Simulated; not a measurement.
# ZnCu2SiS4: gradients and densities at the nuclei, part 2 of 2

Wanted: quadrupolar parameters for every site of ZnCu2SiS4, with a sense of how robust they are. The cell is a computed entry of the Materials Project. Planned: a single point, then r2SCAN.

DFT, PBE, plane-wave PAW, default files, scalar-relativistic, as far as a step names no other. The steps go on from the part before.

## 3. Functional r2SCAN

input.yaml reads:

```yaml
crystal:
  lattice:
    - [7.28501161, 0.0, 0.0]
    - [0.0, 6.39640144, 0.0]
    - [0.0, 0.0, 6.10021271]
  atoms:
    - { symbol: Zn, position: [0.5, 0.65029402, 0.34366827] }
    - { symbol: Zn, position: [0.0, 0.34970598, 0.84366827] }
    - { symbol: Si, position: [0.0, 0.67047844, 0.34514654] }
    - { symbol: Si, position: [0.5, 0.32952156, 0.84514654] }
    - { symbol: Cu, position: [0.24724259, 0.17202416, 0.333706] }
    - { symbol: Cu, position: [0.75275741, 0.17202416, 0.333706] }
    - { symbol: Cu, position: [0.25275741, 0.82797584, 0.833706] }
    - { symbol: Cu, position: [0.74724259, 0.82797584, 0.833706] }
    - { symbol: S, position: [0.0, 0.35582266, 0.46130232] }
    - { symbol: S, position: [0.23760188, 0.83412416, 0.46306874] }
    - { symbol: S, position: [0.76239812, 0.83412416, 0.46306874] }
    - { symbol: S, position: [0.5, 0.31911112, 0.49423371] }
    - { symbol: S, position: [0.5, 0.64417734, 0.96130232] }
    - { symbol: S, position: [0.26239812, 0.16587584, 0.96306874] }
    - { symbol: S, position: [0.73760188, 0.16587584, 0.96306874] }
    - { symbol: S, position: [0.0, 0.68088888, 0.99423371] }
kpoints:
  mp_grid: { grid: [4, 5, 5] }
scf:
  occupations: { method: fermi_dirac, width: 0.02 }
hamiltonian:
  xc: r2scan
  pseudopotentials: { kind: paw }
output:
  forces: true
  stress: true
  populations: true
  efg:
    quadrupole_moments_barn: { Zn: 0.122, Cu: -0.22, S: -0.0694 }
    contact_densities: true
```

Launch:

```
$ dft run input.yaml --threads 1 --pin off --max-ram 2560MiB --backend cpu --events-out ev --progress --plain --runs-dir out
```

The program printed:

```text
Warning: RAYON_NUM_THREADS=1 ignored (pool sized by the plan → 1); use --threads N
Engine: dft, x86_64-unknown-linux-gnu
Pseudopotentials: kind: paw
Pseudopotential: Zn, paw, valence charge 12, recommended cutoff 500 eV (meta_gga), Zn.paw
Pseudopotential: Si, paw, valence charge 4, recommended cutoff 500 eV (meta_gga), Si.paw
Pseudopotential: Cu, paw, valence charge 19, recommended cutoff 500 eV (meta_gga), Cu.paw
Pseudopotential: S, paw, valence charge 6, recommended cutoff 500 eV (meta_gga), S.paw
Functional definition: r2SCAN
  parameter k0 = 0.174
  parameter k1 = 0.065
  parameter a1 = 4.9479
  exchange = r2scan_x(k0 = k0, k1 = k1, a1 = a1)
  correlation = r2scan_c
Crystal: 16 atoms, lattice volume = 284.257 Å³
Basis set: ecut = 500 eV, 7199 PW (Γ), exchange–correlation on 216×192×180 points (64 copies of the dense FFT grid, shifted against one another)
Bands: 94, of which v1, the nominal top of the filled ones, is band 78 counted from 1 (77 counted from 0)
Symmetry: 4 space group operations
Space group: Pmn21 (ITA 31), of the structure as read, at distance tolerance 6.6e-5 Å
k-points: 27 of 100 (time reversal used)
Non-local potential: Zn, projectors of the file, l = 0: 2, l = 1: 2, l = 2: 3, l = 3: 1
Non-local potential: Si, projectors of the file, l = 0: 2, l = 1: 2, l = 2: 2
Non-local potential: Cu, projectors of the file, l = 0: 3, l = 1: 2, l = 2: 3, l = 3: 1
Non-local potential: S, projectors of the file, l = 0: 2, l = 1: 2, l = 2: 2
PAW form: soft (Blöchl's): semilocal exchange-correlation on the pseudo side does not see the compensation charge
PAW frozen core: Zn, regenerated for the run's functional (the file was generated under x = pbe(κ = 0.804, μ = 0.2195149727645171), c = pbe(β = 0.06672455060314922))
PAW frozen core: Si, regenerated for the run's functional (the file was generated under x = pbe(κ = 0.804, μ = 0.2195149727645171), c = pbe(β = 0.06672455060314922))
PAW frozen core: Cu, regenerated for the run's functional (the file was generated under x = pbe(κ = 0.804, μ = 0.2195149727645171), c = pbe(β = 0.06672455060314922))
PAW frozen core: S, regenerated for the run's functional (the file was generated under x = pbe(κ = 0.804, μ = 0.2195149727645171), c = pbe(β = 0.06672455060314922))
PAW one-centre angular grid: Zn, 590 points (default); XC on 261 of its mesh's 2673 points in the sphere
PAW one-centre angular grid: Si, 302 points (default); XC on 160 Gauss nodes
PAW one-centre angular grid: Cu, 590 points (default); XC on 160 Gauss nodes
PAW one-centre angular grid: S, 302 points (default); XC on 160 Gauss nodes
Initial density: superposition of atomic densities (neutral atoms: chi_scale 0, normalization atom), corrected by the library's trained network
Initial wavefunctions: pseudopotential atomic-orbital guess
Functional: x = r2scan, c = r2scan; τ floored in thin density (d = 2e-4 eV/Å³)
SCF iter   1: F=—  HF=-41711.855732 eV  |F-HF|=—  |Δ(HF+E_count)|=         —  Δρ=2.39e-2  dr2=1.09e0  dr2_τ=9.22e-2  ethr=1.77e-3  ⟨swp⟩=6.9  Hψ=10964  notcnv=0  defer=20
preconditioner: auto → Resta (q_TF=auto, 2.469 Å⁻¹)  ε∞=7.1  [insulator: Δε(μ)=2.039 eV  Ē_g=9.941 eV  σ=0.020 eV  W_gap=1.00  n_scr=80 (ndim 8)  ℏωp=24.5 eV  f_vac=0.023  D(μ)=0.00/eV (n_scr^D=0)  ε∞_Penn≈7.1]
SCF iter   2: F=—  HF=-41711.940239 eV  |F-HF|=—  |Δ(HF+E_count)|=   8.45e-2  Δρ=1.62e-2  dr2=4.21e-1  dr2_τ=7.21e-3  ethr=6.99e-4  ⟨swp⟩=2.9  Hψ=5167  notcnv=0  defer=240
SCF iter   3: F=—  HF=-41711.803349 eV  |F-HF|=—  |Δ(HF+E_count)|=   1.37e-1  Δρ=5.77e-3  dr2=7.06e-2  dr2_τ=3.97e-4  ethr=2.70e-4  ⟨swp⟩=2.0  Hψ=4476  notcnv=0  defer=240
SCF iter   4: F=—  HF=-41711.792900 eV  |F-HF|=—  |Δ(HF+E_count)|=   1.04e-2  Δρ=1.84e-3  dr2=5.34e-3  dr2_τ=1.14e-4  ethr=4.53e-5  ⟨swp⟩=2.5  Hψ=4017  notcnv=0  defer=240
SCF iter   5: F=—  HF=-41711.791464 eV  |F-HF|=—  |Δ(HF+E_count)|=   1.44e-3  Δρ=8.10e-4  dr2=1.11e-3  dr2_τ=1.40e-5  ethr=3.42e-6  ⟨swp⟩=2.0  Hψ=3939  notcnv=0  defer=240
SCF iter   6: F=—  HF=-41711.791904 eV  |F-HF|=—  |Δ(HF+E_count)|=   4.41e-4  Δρ=2.69e-4  dr2=1.60e-4  dr2_τ=4.59e-6  ethr=7.10e-7  ⟨swp⟩=2.0  Hψ=3229  notcnv=0  defer=240
SCF iter   7: F=—  HF=-41711.791910 eV  |F-HF|=—  |Δ(HF+E_count)|=   5.19e-6  Δρ=1.45e-4  dr2=4.30e-5  dr2_τ=1.84e-7  ethr=1.02e-7  ⟨swp⟩=3.0  Hψ=4603  notcnv=0  defer=240
SCF iter   8: F=—  HF=-41711.792103 eV  |F-HF|=—  |Δ(HF+E_count)|=   1.93e-4  Δρ=1.46e-5  dr2=7.26e-7  dr2_τ=1.07e-8  ethr=2.76e-8  ⟨swp⟩=2.2  Hψ=3427  notcnv=0  defer=240
SCF iter   9: F=-41711.792103 eV  HF=-41711.792103 eV  |F-HF|=7.09e-9  |Δ(HF+E_count)|=   1.14e-7  Δρ=3.63e-6  dr2=3.50e-8  dr2_τ=5.34e-10  ethr=6.41e-11  ⟨swp⟩=11.9  Hψ=13320  notcnv=0
SCF 1 converged in 9 iterations: F = -41711.792103 eV  dr2 = 3.50e-8
SCF converged after 9 iterations
Free energy (F): -41711.792103 eV
Harris-Foulkes:  -41711.792103 eV  (|F-HF|=7.09e-9)
Internal energy: -41711.792103 eV  (E = F + TS)
E sigma→0 (E₀):  -41711.792103 eV
Fermi energy:    9.084512 eV
--- Per-component energies (eV) ---
  E_band       = -2043.153631
  E_kinetic    = 2410.388714
  E_local      = -28522.487025  (includes V_loc(G=0)·N_el)
  E_nonlocal   = 3127.196532
  E_hartree    = 12606.185268
  E_xc         = -1420.548699
  E_vxc        = -1461.869654  (∫ρ·V_xc dr)
  E_paw        = -16359.251165  (= ΣΔE_a)
  E_vpaw       = -2889.231092  (= ΣTr[D̂ρ^β])
  E_aug_tail   = 0.000500  (compensation charges beyond the density's cutoff)
  E_vtau       = 80.488241  (kinetic-family band-sum trace: ∫τ·v_τ [+ j·A + Jᵃ·Aᵃ] dr)
  E_ewald      = -13550.675560
  E_core_change = -2.600669  (= ΣΔE_core)
  E_smearing   = -0.000000  (= −TS)
  E_closure    = -0.000000  (closes the sum)
  Σ components = -41711.792103   (vs F -41711.792103, Δ=0.00e0)
--- Forces (eV/Å), atoms counted from 1 ---
  atom   1  Zn     0.00000000     0.03034848     0.01381932
  atom   2  Zn     0.00000000    -0.03034848     0.01381932
  atom   3  Si    -0.00000000     0.00857825    -0.00947684
  atom   4  Si     0.00000000    -0.00857825    -0.00947684
  atom   5  Cu     0.01213885    -0.00812597     0.01590255
  atom   6  Cu    -0.01213885    -0.00812597     0.01590255
  atom   7  Cu    -0.01213885     0.00812597     0.01590255
  atom   8  Cu     0.01213885     0.00812597     0.01590255
  atom   9  S      0.00000000    -0.03228191    -0.01762841
  atom  10  S      0.01139720     0.02521293     0.00421290
  atom  11  S     -0.01139720     0.02521293     0.00421290
  atom  12  S      0.00000000    -0.02111671    -0.02691163
  atom  13  S      0.00000000     0.03228191    -0.01762841
  atom  14  S     -0.01139720    -0.02521293     0.00421290
  atom  15  S      0.01139720    -0.02521293     0.00421290
  atom  16  S      0.00000000     0.02111671    -0.02691163
  max |Σ_I F_I| component: 6.67e-5 eV/Å
--- Stress (GPa, compression-positive) ---
        0.754503       0.000000       0.000000
        0.000000       0.698837       0.000000
        0.000000       0.000000       0.847302
  P = ⅓ Tr σ = 0.7669 GPa (7.669 kbar)
--- PAW observables at the nuclei: V_zz in 10²¹ V/m², potentials from the cell's mean, atoms counted from 1 ---
  atom   1  Zn V_zz =    +1.472915   η = 0.6117   by run symmetry: allowed   C_q = +4.3450 MHz
            electrostatic potential = -3942.961892 V   contact ρ = 166448.768655 e/Å³
  atom   2  Zn V_zz =    +1.472915   η = 0.6117   by run symmetry: allowed   C_q = +4.3450 MHz
            electrostatic potential = -3942.961892 V   contact ρ = 166448.768655 e/Å³
  atom   3  Si V_zz =    +0.329975   η = 0.1207   by run symmetry: allowed
            electrostatic potential = -1357.217762 V   contact ρ = 12787.246667 e/Å³
  atom   4  Si V_zz =    +0.329975   η = 0.1207   by run symmetry: allowed
            electrostatic potential = -1357.217762 V   contact ρ = 12787.246667 e/Å³
  atom   5  Cu V_zz =    -1.760250   η = 0.9169   by run symmetry: allowed   C_q = +9.3638 MHz
            electrostatic potential = -3756.000077 V   contact ρ = 147409.230460 e/Å³
  atom   6  Cu V_zz =    -1.760250   η = 0.9169   by run symmetry: allowed   C_q = +9.3638 MHz
            electrostatic potential = -3756.000077 V   contact ρ = 147409.230460 e/Å³
  atom   7  Cu V_zz =    -1.760250   η = 0.9169   by run symmetry: allowed   C_q = +9.3638 MHz
            electrostatic potential = -3756.000077 V   contact ρ = 147409.230460 e/Å³
  atom   8  Cu V_zz =    -1.760250   η = 0.9169   by run symmetry: allowed   C_q = +9.3638 MHz
            electrostatic potential = -3756.000077 V   contact ρ = 147409.230460 e/Å³
  atom   9  S  V_zz =    +9.122329   η = 0.6866   by run symmetry: allowed   C_q = -15.3080 MHz
            electrostatic potential = -1633.061445 V   contact ρ = 19735.050575 e/Å³
  atom  10  S  V_zz =    +8.728516   η = 0.3670   by run symmetry: allowed   C_q = -14.6472 MHz
            electrostatic potential = -1632.993610 V   contact ρ = 19735.195359 e/Å³
  atom  11  S  V_zz =    +8.728516   η = 0.3670   by run symmetry: allowed   C_q = -14.6472 MHz
            electrostatic potential = -1632.993610 V   contact ρ = 19735.195359 e/Å³
  atom  12  S  V_zz =   +10.320374   η = 0.4274   by run symmetry: allowed   C_q = -17.3185 MHz
            electrostatic potential = -1633.123644 V   contact ρ = 19734.769246 e/Å³
  atom  13  S  V_zz =    +9.122329   η = 0.6866   by run symmetry: allowed   C_q = -15.3080 MHz
            electrostatic potential = -1633.061445 V   contact ρ = 19735.050575 e/Å³
  atom  14  S  V_zz =    +8.728516   η = 0.3670   by run symmetry: allowed   C_q = -14.6472 MHz
            electrostatic potential = -1632.993610 V   contact ρ = 19735.195359 e/Å³
  atom  15  S  V_zz =    +8.728516   η = 0.3670   by run symmetry: allowed   C_q = -14.6472 MHz
            electrostatic potential = -1632.993610 V   contact ρ = 19735.195359 e/Å³
  atom  16  S  V_zz =   +10.320374   η = 0.4274   by run symmetry: allowed   C_q = -17.3185 MHz
            electrostatic potential = -1633.123644 V   contact ρ = 19734.769246 e/Å³
--- Band table (eV; the first three rows and the last of 27) ---
  k-point 0: bands = ["-107.2790", "-107.2790", "-107.2790", "-107.2790", "-63.1537", "-63.1537", "-63.1532", "-63.1532", "-63.1451", "-63.1450", "-63.1449", "-63.1448", "-63.1015", "-63.1014", "-63.1013", "-63.1012", "-7.8855", "-7.1962", "-6.2117", "-6.2030", "-6.1841", "-5.9270", "-5.8611", "-5.8371", "-0.8705", "-0.4855", "0.5013", "0.5254", "0.5338", "0.5839", "0.6143", "0.6497", "0.6951", "0.7028", "0.7094", "0.7540", "1.3578", "1.6355", "1.7214", "2.0781", "2.3798", "2.6258", "2.8994", "2.9674", "3.0349", "3.1582", "3.6731", "3.7822", "3.8772", "3.9703", "4.2224", "4.2931", "4.4359", "4.4711", "4.5802", "4.6266", "4.8130", "5.0120", "6.0171", "6.1679", "6.2282", "6.2398", "6.3165", "6.3577", "6.4002", "6.4081", "6.4106", "6.5437", "6.5633", "6.6060", "6.7810", "7.0686", "7.1719", "7.2889", "7.9012", "7.9075", "8.0019", "8.1609", "10.0052", "10.4632", "10.9486", "11.4954", "11.5918", "11.7060", "11.8996", "12.3987", "12.4252", "12.8759", "13.1087", "13.4295", "13.5904", "13.6857", "14.1482", "14.6780"]
  k-point 1: bands = ["-107.2790", "-107.2790", "-107.2790", "-107.2790", "-63.1537", "-63.1537", "-63.1532", "-63.1532", "-63.1451", "-63.1450", "-63.1449", "-63.1449", "-63.1015", "-63.1014", "-63.1013", "-63.1013", "-7.8034", "-7.2118", "-6.2534", "-6.1683", "-6.1681", "-5.9500", "-5.9186", "-5.8908", "-0.8600", "-0.5095", "0.4639", "0.5184", "0.5270", "0.5731", "0.5984", "0.6580", "0.6972", "0.7281", "0.7476", "0.8314", "1.2905", "1.4688", "1.7497", "2.2883", "2.3070", "2.3364", "2.9244", "3.0774", "3.1140", "3.2168", "3.7930", "3.8173", "3.8629", "4.0983", "4.2645", "4.3894", "4.4116", "4.4812", "4.5623", "4.6537", "4.8541", "5.0328", "6.0826", "6.1830", "6.1999", "6.2960", "6.3167", "6.3319", "6.3725", "6.3889", "6.5492", "6.5506", "6.5879", "6.6114", "6.8853", "6.9619", "7.2851", "7.3218", "7.4930", "7.7905", "7.9435", "8.0772", "10.3160", "10.3801", "11.1353", "11.2972", "11.5192", "11.7997", "11.8759", "12.2803", "12.6395", "12.7350", "12.7929", "13.4394", "13.4987", "13.9479", "14.0368", "14.1563"]
  k-point 2: bands = ["-107.2790", "-107.2790", "-107.2790", "-107.2790", "-63.1537", "-63.1537", "-63.1532", "-63.1532", "-63.1450", "-63.1450", "-63.1449", "-63.1449", "-63.1014", "-63.1014", "-63.1013", "-63.1013", "-7.5862", "-7.3373", "-6.2672", "-6.1145", "-6.0928", "-6.0784", "-6.0068", "-5.9721", "-0.7771", "-0.6229", "0.4407", "0.4792", "0.5366", "0.5560", "0.5631", "0.6061", "0.7094", "0.7301", "0.7660", "0.8411", "1.3154", "1.3207", "2.1166", "2.1183", "2.1458", "2.6335", "3.0004", "3.0943", "3.1139", "3.2021", "3.6077", "3.7291", "3.9942", "4.1183", "4.3733", "4.3992", "4.5274", "4.5466", "4.6828", "4.8188", "4.9526", "5.0283", "6.1355", "6.1458", "6.2677", "6.3039", "6.3070", "6.3138", "6.3643", "6.4316", "6.5811", "6.5822", "6.6148", "6.7408", "6.9349", "6.9476", "7.0345", "7.3856", "7.5643", "7.6562", "7.8464", "7.8994", "10.2335", "10.3805", "10.9642", "11.4272", "11.4744", "11.8155", "12.0746", "12.1641", "12.3897", "12.6135", "12.8440", "13.2869", "13.3596", "13.4871", "13.7510", "14.0469"]
  k-point 26: bands = ["-107.2790", "-107.2790", "-107.2790", "-107.2790", "-63.1534", "-63.1534", "-63.1534", "-63.1534", "-63.1450", "-63.1450", "-63.1449", "-63.1449", "-63.1014", "-63.1014", "-63.1013", "-63.1013", "-7.2844", "-7.2840", "-6.3085", "-6.2943", "-6.2102", "-6.1896", "-6.0768", "-6.0699", "-0.5382", "-0.5369", "0.4460", "0.4638", "0.4866", "0.5071", "0.6332", "0.6368", "0.7243", "0.7245", "0.9181", "0.9346", "1.7547", "1.7634", "2.0371", "2.1544", "2.3862", "2.5824", "2.8167", "2.8926", "3.0871", "3.1389", "3.6471", "3.6655", "3.9961", "4.0031", "4.1954", "4.2319", "4.4209", "4.4360", "4.7122", "4.7487", "4.8549", "4.8560", "6.0712", "6.1017", "6.1696", "6.1952", "6.2233", "6.2682", "6.3345", "6.3817", "6.6746", "6.7049", "6.7883", "6.8312", "6.9686", "7.0404", "7.1129", "7.1490", "7.2274", "7.2983", "7.4312", "7.4623", "10.9896", "11.1748", "11.2812", "11.4411", "11.7151", "11.7418", "12.0902", "12.2101", "12.9740", "12.9824", "13.2606", "13.3062", "13.5600", "13.7219", "13.9076", "13.9103"]
--- Löwdin populations: 16 sites ---
  site symbol       q [e]
     0     Zn     10.6945
     1     Zn     10.6945
     2     Si      3.2727
     3     Si      3.2727
     4     Cu     18.4004
     5     Cu     18.4004
     6     Cu     18.4004
     7     Cu     18.4004
     8      S      6.6096
     9      S      6.6013
    10      S      6.6013
    11      S      6.6275
    12      S      6.6096
    13      S      6.6013
    14      S      6.6013
    15      S      6.6275
  spilling = 0.010159 (of n_electrons = 156.000000)
```

It took 1.8 min on 1 thread of Intel Xeon 6975P-C (Granite Rapids), shared host; peak memory 1.3 GiB.

State: gap on the mesh 1.84 eV, largest force 0.037 eV/Å, pressure 0.8 GPa.

Beside the values of step 2 (V_zz in 10²¹ V/m²):

```
site          atoms  V_zz, PBE  V_zz, r2SCAN  η, PBE  η, r2SCAN
  Zn           1, 2       1.47          1.47    0.61       0.61
  Si           3, 4       0.33          0.33    0.13       0.12
  Cu     5, 6, 7, …      -1.62         -1.76    0.84       0.92
  S9          9, 13       8.95          9.12    0.71       0.69
 S10  10, 11, 14, …       8.53          8.73    0.37       0.37
 S12         12, 16      10.21         10.32    0.43       0.43
```

The sizes of the gradients above 0.15 moved by 1.7 % in the median, 9 % at the site that moves most (small gradients counted from 0.15; Cu, -1.62 to -1.76). The cutoff follows the datasets, from 420 to 500 eV.

## 4. Simulated spectra, from step 2

⁶⁷Zn (I = 5/2, Q = 122.0 mb) at 16.4 T, Larmor frequency 43.8 MHz. Second-order quadrupolar shifts of the central transition; chemical shifts are not computed, so all sites share one zero.

```
site  count  C_Q (MHz)     η  ν_Q (MHz)  δ_QIS (ppm)
  Zn      2       4.34  0.61      0.651        -66.2
```

⁶⁷Zn central transition, static powder:

kHz, intensity and a bar:
```
    -14.6          4 
    -12.9         40 ###########
    -11.2         46 #############
     -9.5         51 ###############
     -7.7         58 #################
     -6.0         68 ####################
     -4.3         92 ############################
     -2.6         99 ##############################
     -0.8         84 #########################
      0.9         79 ########################
      2.6        100 ##############################
      4.3         48 ##############
      6.1         37 ###########
      7.8          3
```

## 5. Results

The summary covers parts 1 to 2.

| quantity | value |
| --- | --- |
| state (step 2) | gap on the mesh 1.44 eV, largest force 0.162 eV/Å, pressure 3.1 GPa |
| V_zz by site, step 2 (10²¹ V/m²) | Zn 1.47, Si 0.33, Cu -1.62, S9 8.95, S10 8.53, S12 10.21 |
| largest C_Q in size, step 2 | 17.1 MHz, ³³S at S12 |
| step 3 (functional r2SCAN) against step 2 | 1.7 % in the median, 9 % at the site that moves most (small gradients counted from 0.15; Cu, -1.62 to -1.76) |

In words: The largest gradient sits at S12 (1 Si at 2.14 Å, 2 Cu at 2.29 Å, 1 Zn at 2.31 Å). The atoms are not relaxed at this level (largest force 0.16 eV/Å). Between PBE and r2SCAN the gradients differ by up to 9 % at the worst site (1.7 % in the median). At 16.4 T the ⁶⁷Zn line of the largest coupling listed spans about 6.7 kHz under magic-angle spinning and 21 kHz static, from the quadrupolar part alone (no shift anisotropy). Semilocal functionals underestimate gradients at Cu(I), in Cu₂O by a fifth to nearly a half.
